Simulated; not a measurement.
Geometry optimisation: input, command and trajectory.

```yaml
crystal:
  lattice:
    - [6.1266636948, 3.5372309335, 2.2538255388]
    - [-6.1266636948, 3.5372309335, 2.2538255388]
    - [0.0, -7.0744618669, 2.2538255389]
  atoms:
    - { symbol: Si, position: [0.205522927, 0.7270659687, 0.9310567097] }
    - { symbol: Si, position: [0.7270659687, 0.9310567097, 0.205522927] }
    - { symbol: Si, position: [0.794477073, 0.2729340313, 0.0689432903] }
    - { symbol: Si, position: [0.2729340313, 0.0689432903, 0.794477073] }
    - { symbol: Si, position: [0.9310567097, 0.205522927, 0.7270659687] }
    - { symbol: Si, position: [0.0689432903, 0.794477073, 0.2729340313] }
    - { symbol: O, position: [0.5461882354, 0.2333510469, 0.9957630843] }
    - { symbol: O, position: [0.8503853323, 0.1624035868, 0.2124189268] }
    - { symbol: O, position: [0.0042369157, 0.4538117646, 0.7666489531] }
    - { symbol: O, position: [0.4538117646, 0.7666489531, 0.0042369157] }
    - { symbol: O, position: [0.7875810732, 0.1496146677, 0.8375964132] }
    - { symbol: O, position: [0.8375964132, 0.7875810732, 0.1496146677] }
    - { symbol: O, position: [0.1624035868, 0.2124189268, 0.8503853323] }
    - { symbol: O, position: [0.1496146677, 0.8375964132, 0.7875810732] }
    - { symbol: O, position: [0.2124189268, 0.8503853323, 0.1624035868] }
    - { symbol: O, position: [0.7666489531, 0.0042369157, 0.4538117646] }
    - { symbol: O, position: [0.2333510469, 0.9957630843, 0.5461882354] }
    - { symbol: O, position: [0.9957630843, 0.5461882354, 0.2333510469] }
basis:
  ecutwfc: 500
kpoints:
  mp_grid: { grid: [6, 6, 6] }
hamiltonian:
  xc: r2scan
scf:
  occupations: { method: gaussian, width: 0.02 }
output:
  forces: true
  stress: true
  eigenvalues: true
relax:
  adjacent_minimum: "off"
  f_tol: 0.01
  max_steps: 30
  cell: { stress_tol: 0.1, fix: [volume] }
```

```bash
dft run input.yaml --threads 4 --pin off --max-ram 10240MiB --backend cpu --events-out ev --progress --plain --runs-dir out
```

Theory: DFT r2SCAN, scalar-relativistic, plane waves, PAW.

The volume is held at 0.91 times that of the relaxed cell.

Of 7 frames 6 are shown, positions in Å and forces in eV/Å; the SCF threshold varies from step to step. Steps run on the plane waves of an earlier cell, with a Pulay correction in the pressure. The basis is chosen afresh for the last frame, the zero of the energies, and at times for earlier ones too; energy and pressure can step there, also at an unchanged geometry. Where two frames share a geometry here, they differ by under 2 meV/atom and 0.3 GPa. The mark taken_back stands on steps that the optimiser undid.

```xyz
18
Lattice="6.1267 3.5372 2.2538 -6.1267 3.5372 2.2538 0.0000 -7.0745 2.2538" Properties=species:S:1:pos:R:3:forces:R:3 pbc="T T T" step=1 free_energy_over_end_meV_per_atom=8.12 pressure_GPa=5.67
Si   -3.1953   -3.2879    4.2003   -0.0133    0.0228   -0.0249
Si   -1.2498    4.4112    4.2003    0.0264    0.0001   -0.0249
Si    3.1953    3.2879    2.5611    0.0133   -0.0228    0.0249
Si    1.2498   -4.4112    2.5611   -0.0264   -0.0001    0.0249
Si    4.4451   -1.1233    4.2003   -0.0131   -0.0229   -0.0249
Si   -4.4451    1.1233    2.5611    0.0131    0.0229    0.0249
O     1.9166   -4.2871    4.0012   -0.2159   -0.1507    0.2653
O     4.2150    2.0797    2.7614    0.1615   -0.0315    0.3901
O    -2.7544   -3.8034    2.7603   -0.2384    0.1117   -0.2653
O    -1.9166    4.2871    2.7603    0.2159    0.1507   -0.2653
O     3.9086   -2.6105    4.0001    0.0535   -0.1556   -0.3901
O     0.3064    4.6902    4.0001    0.1081    0.1241   -0.3901
O    -0.3064   -4.6902    2.7614   -0.1081   -0.1241    0.3901
O    -4.2150   -2.0797    4.0001   -0.1615    0.0315   -0.3901
O    -3.9086    2.6105    2.7614   -0.0535    0.1556    0.3901
O     4.6710   -0.4837    2.7603    0.0225   -0.2623   -0.2653
O    -4.6710    0.4837    4.0012   -0.0225    0.2623    0.2653
O     2.7544    3.8034    4.0012    0.2384   -0.1117    0.2653
18
Lattice="6.1367 3.5430 2.2464 -6.1367 3.5430 2.2464 0.0000 -7.0861 2.2464" Properties=species:S:1:pos:R:3:forces:R:3 pbc="T T T" step=2 free_energy_over_end_meV_per_atom=4.20 pressure_GPa=4.21
Si   -3.2050   -3.2826    4.1735   -0.0058    0.0058   -0.0067
Si   -1.2404    4.4169    4.1735    0.0079    0.0021   -0.0067
Si    3.2050    3.2826    2.5658    0.0058   -0.0058    0.0067
Si    1.2404   -4.4169    2.5658   -0.0079   -0.0021    0.0067
Si    4.4453   -1.1343    4.1735   -0.0021   -0.0079   -0.0067
Si   -4.4453    1.1343    2.5658    0.0021    0.0079    0.0067
O     1.9138   -4.3049    4.0091   -0.1809   -0.1501    0.1900
O     4.2324    2.0734    2.7593    0.0794    0.0093    0.2939
O    -2.7713   -3.8099    2.7302   -0.2204    0.0816   -0.1900
O    -1.9138    4.3049    2.7302    0.1809    0.1501   -0.1900
O     3.9119   -2.6287    3.9800    0.0478   -0.0641   -0.2939
O     0.3206    4.7021    3.9800    0.0316    0.0734   -0.2939
O    -0.3206   -4.7021    2.7593   -0.0316   -0.0734    0.2939
O    -4.2324   -2.0734    3.9800   -0.0794   -0.0093   -0.2939
O    -3.9119    2.6287    2.7593   -0.0478    0.0641    0.2939
O     4.6851   -0.4951    2.7302    0.0395   -0.2317   -0.1900
O    -4.6851    0.4951    4.0091   -0.0395    0.2317    0.1900
O     2.7713    3.8099    4.0091    0.2204   -0.0816    0.1900
18
Lattice="6.1597 3.5563 2.2297 -6.1597 3.5563 2.2297 0.0000 -7.1126 2.2297" Properties=species:S:1:pos:R:3:forces:R:3 pbc="T T T" step=3 free_energy_over_end_meV_per_atom=1.38 pressure_GPa=0.66
Si   -3.2294   -3.2722    4.1106    0.2407   -0.3109    0.3278
Si   -1.2191    4.4329    4.1106   -0.3896   -0.0530    0.3278
Si    3.2294    3.2722    2.5786   -0.2407    0.3109   -0.3278
Si    1.2191   -4.4329    2.5786    0.3896    0.0530   -0.3278
Si    4.4486   -1.1607    4.1106    0.1489    0.3639    0.3278
Si   -4.4486    1.1607    2.5786   -0.1489   -0.3639   -0.3278
O     1.9034   -4.3523    4.0285    0.1866    0.0053    0.1506
O     4.2675    2.0689    2.7585    0.2416   -0.3999   -0.0670
O    -2.8175   -3.8246    2.6606    0.0979   -0.1590   -0.1506
O    -1.9034    4.3523    2.6606   -0.1866   -0.0053   -0.1506
O     3.9255   -2.6613    3.9306   -0.2255   -0.4092    0.0670
O     0.3420    4.7302    3.9306    0.4671    0.0093    0.0670
O    -0.3420   -4.7302    2.7585   -0.4671   -0.0093   -0.0670
O    -4.2675   -2.0689    3.9306   -0.2416    0.3999    0.0670
O    -3.9255    2.6613    2.7585    0.2255    0.4092   -0.0670
O     4.7209   -0.5277    2.6606    0.0887    0.1643   -0.1506
O    -4.7209    0.5277    4.0285   -0.0887   -0.1643    0.1506
O     2.8175    3.8246    4.0285   -0.0979    0.1590    0.1506
18
Lattice="6.1601 3.5565 2.2294 -6.1601 3.5565 2.2294 0.0000 -7.1130 2.2294" Properties=species:S:1:pos:R:3:forces:R:3 pbc="T T T" step=4 free_energy_over_end_meV_per_atom=0.00 pressure_GPa=0.67
Si   -3.2296   -3.2810    4.1250   -0.0261    0.0083    0.0104
Si   -1.2267    4.4374    4.1250    0.0202    0.0185    0.0104
Si    3.2296    3.2810    2.5633    0.0261   -0.0083   -0.0104
Si    1.2267   -4.4374    2.5633   -0.0202   -0.0185   -0.0104
Si    4.4562   -1.1564    4.1250    0.0059   -0.0267    0.0104
Si   -4.4562    1.1564    2.5633   -0.0059    0.0267   -0.0104
O     1.9197   -4.3646    4.0137    0.0058    0.0114    0.0110
O     4.2706    2.0686    2.7710   -0.0152    0.0000    0.0032
O    -2.8200   -3.8448    2.6747    0.0127    0.0007   -0.0110
O    -1.9197    4.3646    2.6747   -0.0058   -0.0114   -0.0110
O     3.9268   -2.6642    3.9173   -0.0076    0.0131   -0.0032
O     0.3438    4.7328    3.9173   -0.0076   -0.0132   -0.0032
O    -0.3438   -4.7328    2.7710    0.0076    0.0132    0.0032
O    -4.2706   -2.0686    3.9173    0.0152    0.0000   -0.0032
O    -3.9268    2.6642    2.7710    0.0076   -0.0131    0.0032
O     4.7397   -0.5198    2.6747   -0.0069    0.0107   -0.0110
O    -4.7397    0.5198    4.0137    0.0069   -0.0107    0.0110
O     2.8200    3.8448    4.0137   -0.0127   -0.0007    0.0110
18
Lattice="6.1624 3.5579 2.2278 -6.1624 3.5579 2.2278 0.0000 -7.1157 2.2278" Properties=species:S:1:pos:R:3:forces:R:3 pbc="T T T" step=5 free_energy_over_end_meV_per_atom=0.00 pressure_GPa=0.68 taken_back
Si   -3.2339   -3.2837    4.1237    0.0362   -0.0009   -0.0093
Si   -1.2269    4.4425    4.1237   -0.0189   -0.0309   -0.0093
Si    3.2339    3.2837    2.5596   -0.0362    0.0009    0.0093
Si    1.2269   -4.4425    2.5596    0.0189    0.0309    0.0093
Si    4.4607   -1.1588    4.1237   -0.0173    0.0318   -0.0093
Si   -4.4607    1.1588    2.5596    0.0173   -0.0318    0.0093
O     1.9247   -4.3661    4.0080    0.0010   -0.0036   -0.0045
O     4.2732    2.0715    2.7725    0.0059    0.0040    0.0018
O    -2.8188   -3.8498    2.6753   -0.0026   -0.0027    0.0045
O    -1.9247    4.3661    2.6753   -0.0010    0.0036    0.0045
O     3.9305   -2.6650    3.9108    0.0064   -0.0031   -0.0018
O     0.3427    4.7364    3.9108   -0.0005    0.0071   -0.0018
O    -0.3427   -4.7364    2.7725    0.0005   -0.0071    0.0018
O    -4.2732   -2.0715    3.9108   -0.0059   -0.0040   -0.0018
O    -3.9305    2.6650    2.7725   -0.0064    0.0031    0.0018
O     4.7434   -0.5162    2.6753    0.0036   -0.0009    0.0045
O    -4.7434    0.5162    4.0080   -0.0036    0.0009   -0.0045
O     2.8188    3.8498    4.0080    0.0026    0.0027   -0.0045
18
Lattice="6.1613 3.5572 2.2285 -6.1613 3.5572 2.2285 0.0000 -7.1145 2.2285" Properties=species:S:1:pos:R:3:forces:R:3 pbc="T T T" step=7 free_energy_over_end_meV_per_atom=0.00 pressure_GPa=0.68
Si   -3.2311   -3.2822    4.1238    0.0008   -0.0001   -0.0005
Si   -1.2269    4.4393    4.1238   -0.0005   -0.0006   -0.0005
Si    3.2311    3.2822    2.5619   -0.0008    0.0001    0.0005
Si    1.2269   -4.4393    2.5619    0.0005    0.0006    0.0005
Si    4.4580   -1.1571    4.1238   -0.0003    0.0007   -0.0005
Si   -4.4580    1.1571    2.5619    0.0003   -0.0007    0.0005
O     1.9209   -4.3646    4.0119   -0.0001    0.0000   -0.0007
O     4.2709    2.0693    2.7707    0.0012    0.0005    0.0000
O    -2.8194   -3.8458    2.6737    0.0000    0.0001    0.0007
O    -1.9209    4.3646    2.6737    0.0001    0.0000    0.0007
O     3.9275   -2.6640    3.9149    0.0010   -0.0008    0.0000
O     0.3434    4.7334    3.9149    0.0002    0.0013    0.0000
O    -0.3434   -4.7334    2.7707   -0.0002   -0.0013    0.0000
O    -4.2709   -2.0693    3.9149   -0.0012   -0.0005    0.0000
O    -3.9275    2.6640    2.7707   -0.0010    0.0008    0.0000
O     4.7403   -0.5187    2.6737   -0.0001   -0.0001    0.0007
O    -4.7403    0.5187    4.0119    0.0001    0.0001   -0.0007
O     2.8194    3.8458    4.0119    0.0000   -0.0001   -0.0007
```

Time: 86 s on 4 threads of Intel(R) Xeon(R) 6975P-C (Granite Rapids), on a shared host, peak memory 2.1 GiB.